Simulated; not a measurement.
# Ta2C: equation of state

The task here is to estimate one member of a computed series from the others.

Computed with an electronic-structure code (DFT LDA, scalar-relativistic, unless a step's input says otherwise).

### Starting point

It takes space group P-3m1 (No. 164, trigonal). Conventional cell: a = 3.106 Å, b = 3.106 Å, c = 4.946 Å, α = 90.00°, β = 90.00°, γ = 120.00°. Ta (site symmetry 3m) is surrounded by 3 C at 2.18 Å. Around C (site symmetry -3m) lie 6 Ta at 2.18 Å.

Coordinates:

```
Ta C
1.0
     3.10590    0.00000    0.00000
    -1.55295    2.68979    0.00000
     0.00000    0.00000    4.94640
Ta C
2 1
Direct
  0.33333 0.66667 0.25201
  0.66667 0.33333 0.74799
  0.00000 0.00000 0.00000
```

Atoms are numbered in the order of the input: Ta1, Ta2, C3.

Set-up of the first run:

The input, input.yaml:

```yaml
crystal:
  lattice:
    - [3.0639239581, 0.0, 0.0]
    - [-1.5319619791, 2.653435983, 0.0]
    - [0.0, 0.0, 4.8795485618]
  atoms:
    - { symbol: Ta, position: [0.3333333333, 0.6666666667, 0.25201] }
    - { symbol: Ta, position: [0.6666666667, 0.3333333333, 0.74799] }
    - { symbol: C, position: [0.0, 0.0, 0.0] }
kpoints:
  mp_grid: { grid: [15, 15, 8] }
  band_path:
    path:
      - [0.0, 0.0, 0.0]
      - [0.5, 0.0, 0.0]
      - [0.3333333333, 0.3333333333, 0.0]
      - [0.0, 0.0, 0.0]
      - [0.0, 0.0, 0.5]
      - [0.5, 0.0, 0.5]
      - [0.3333333333, 0.3333333333, 0.5]
      - [0.0, 0.0, 0.5]
      - [0.5, 0.0, 0.5]
    npoints: 5
scf:
  occupations: { method: fermi_dirac, width: 0.03 }
hamiltonian:
  xc: lda
  pseudopotentials: { kind: all_electron, lapw: { basis_error: 0.001 } }
output:
  forces: true
  stress: true
  eigenvalues: true
```

Run with:

```bash
dft run input.yaml --threads 1 --pin off --max-ram 4096MiB --backend cpu --events-out ev --progress --plain --runs-dir out
```

Steps of the session up to this table: Volume × 0.96, LAPW; Volume × 0.96, PAW; Volume × 0.96, crystal datasets; Volume × 0.99, LAPW; Volume × 0.99, PAW; Volume × 0.99, crystal datasets; Volume × 1.02, LAPW; Volume × 1.02, PAW; Volume × 1.02, crystal datasets; Volume × 1.06, LAPW; Volume × 1.06, PAW; Volume × 1.06, crystal datasets.

One of the session's tables, all rows but one given; the rest of the session is left out.

```
          method  volume (Å³/atom)  pressure (GPa)  largest force (eV/Å)
            LAPW            13.223            3.40                 0.288
            LAPW            13.637               ?                     ?
            LAPW            14.050          -13.42                 0.255
            LAPW            14.601          -22.02                 0.551
             PAW            13.223            3.61                 0.297
             PAW            13.637           -5.57                 0.006
             PAW            14.050          -13.40                 0.252
             PAW            14.601          -22.07                 0.551
crystal datasets            13.223            3.40                 0.289
crystal datasets            13.637           -5.67                 0.001
crystal datasets            14.050          -13.43                 0.254
crystal datasets            14.601          -22.02                 0.551
```

**Question.** Estimate the row for LAPW, 13.637.

As computed: pressure (GPa): -5.67; largest force (eV/Å): 0.000.

Limits of these values: Shape and positions are held, so a fully relaxed modulus can be lower. Warnings in the runs' records: gradients without spin orbit, crystal datasets made.

Run times: 12 timed runs behind this (inputs of 3 atoms) took 5.3 to 98 s of wall time each (median 66 s), on one thread of Intel Xeon Platinum 8488C (Sapphire Rapids). The hosts were shared, and the program was a development build.
